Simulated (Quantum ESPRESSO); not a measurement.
# VClO under changes of volume

One of the cells (16.445 Å³/atom); the others are scaled copies at fixed shape and fractional positions:

```
V Cl O
1.0
     3.30000    0.00000    0.00000
     0.00000    3.78000    0.00000
     0.00000    0.00000    7.91000
V Cl O
2 2 2
Direct
  0.50000 0.00000 0.88520
  0.00000 0.50000 0.11480
  0.00000 0.00000 0.67210
  0.50000 0.50000 0.32790
  0.00000 0.00000 0.04580
  0.50000 0.50000 0.95420
```

- Program: Quantum ESPRESSO 7.5
- Functional: PBEsol
- Potentials or basis: GBRV 1.5 PBEsol
- Cutoff: 612 eV
- Density cutoff: 4898 eV
- k mesh: 8 × 7 × 4
- Occupations: fermi-dirac, width 0.05 eV
- Spin: collinear spin, ferromagnetic start
- Starting moments: [2.0, 2.0, 0.0, 0.0, 0.0, 0.0] μB

| volume (Å³/atom) | energy over the lowest point (meV/atom) | pressure (GPa) | largest force (eV/Å) |
| --- | --- | --- | --- |
| 15.458 | 8.53 | 4.8 | 0.333 |
| 15.787 | 1.53 | 2.0 | 0.246 |
| 16.116 | 0.00 | -0.5 | 0.196 |
| 16.445 | ? | ? | ? |
| 16.774 | 11.13 | -4.8 | 0.452 |
| 17.103 | 22.83 | -6.6 | 0.612 |
| 17.432 | 38.03 | -8.2 | 0.759 |

Task: What does the run at 16.445 Å³/atom give?

Result: Energy over the lowest point 3.37 meV/atom; pressure -2.8 GPa; largest force 0.285 eV/Å.

Worked out: A Birch-Murnaghan fit of order 3 (a polynomial in V^(-2/3)) to the other rows has its minimum at 16.05 Å³/atom with B0 = V·E''(V) = 119 GPa and B' = 4.4 at fixed shape and positions, which overstates the stiffness. It gives 3.37 meV/atom at 16.445 Å³/atom, against the run's 3.37, and -dE/dV = -2.8 GPa, against -2.8.

Energies are extrapolated to zero smearing.

Cost: 7 timed runs behind this (PBEsol single point; inputs of 6 atoms) needed 2.8 to 3.3 min of wall time each (median 2.9 min), on 2 MPI ranks of Arm Neoverse V1. Launch command: `OMP_NUM_THREADS=1 mpirun -n 2 pw.x -nk 2 -in pw.in > pw.out`. The hosts were shared with other jobs, which can slow a run.
